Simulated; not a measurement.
# Epitaxial strain in CaS: moduli and critical thickness

Theory: DFT PBEsol, scalar-relativistic, plane waves, PAW. Run with 420 eV cutoff, 8×8×6 k-mesh, Gaussian smearing of 0.02 eV, no spin polarisation.

Reference structure (relaxed):

```
CELL_PARAMETERS angstrom
2.81658 2.81658 0.00000
-2.81658 2.81658 0.00000
0.00000 0.00000 5.63317
ATOMIC_POSITIONS crystal
Ca 0.00000 0.00000 0.00000
Ca 0.50000 0.50000 0.50000
S 0.50000 0.50000 0.00000
S 0.00000 0.00000 0.50000
```

The a-b plane is strained alike in both directions, as on a substrate, while c and the atoms relax within the symmetry that the strain leaves. Stress is positive in compression; energies are free energies at the smearing used, per atom.

```csv
strain (%),c (Å),σ in plane (GPa),ΔE (meV/atom)
-3.0,5.6910,5.63,21.76
-2.0,5.6718,3.51,9.29
-1.0,5.6521,1.64,2.23
+0.0,5.6332,0.00,0.00
+1.0,5.6145,-1.45,2.07
+2.0,5.5965,-2.71,7.96
+3.0,5.5791,-3.80,17.23
```

Get the biaxial modulus twice, from the stresses and from the energies of the innermost pair.

From stress: M = −Δσ/Δε = (1.64 − (-1.45)) / 0.020 = 154 GPa. Two in-plane directions each store σε/2, so the energy density is Mε²: M = (mean ΔE)/(V ε²) = 2.15 meV / (22.344 Å³ × 0.010²) × 0.16022 GPa Å³/meV = 154 GPa. The two agree.

How well does Mε², with M from the stresses, predict the outermost points?

19.4 meV predicted against 21.8 computed at -3.0 %; 19.4 meV predicted against 17.2 computed at +3.0 %. Compression costs more than stretching, the usual sign of bonds that stiffen as they shorten.

How does c respond, and up to what thickness can a film with 1 % or 2 % misfit stay coherent on a thick substrate?

c answers with ε_c = −0.33 ε. In an isotropic solid that ratio is 2ν/(1 − ν), so ν = r/(2 + r) = 0.14. A film of thickness h stores Mε²h per area, 15.4 mJ/m² per nm at 1 %. The Matthews–Blakeslee balance for pure edge misfit dislocations, h = b/(8πf(1 + ν)) × (ln(h/b) + 1), with b taken as the in-plane vector a = 3.98 Å, solved by iteration, gives 4.9 nm at f = 1 % and 1.7 nm at 2 %. This is an isotropic estimate in which the moduli cancel; the real Burgers vector, glide system, anisotropy and slow kinetics can shift it by a factor of a few, mostly upward.

Timing: 13 of the runs behind this (inputs of 4 atoms) needed 11 to 50 s of wall time each (median 21 s), on one thread (processor not recorded). For example: PBEsol single point, 11 s; PBEsol cell relaxation (6 runs), 45 to 50 s each. Launch command: `dft run input.yaml --threads 1 --pin off --max-ram 1331MiB --backend cpu --events-out ev --progress --plain --runs-dir out`. Each time covers all that its run computed. The program was a development build.
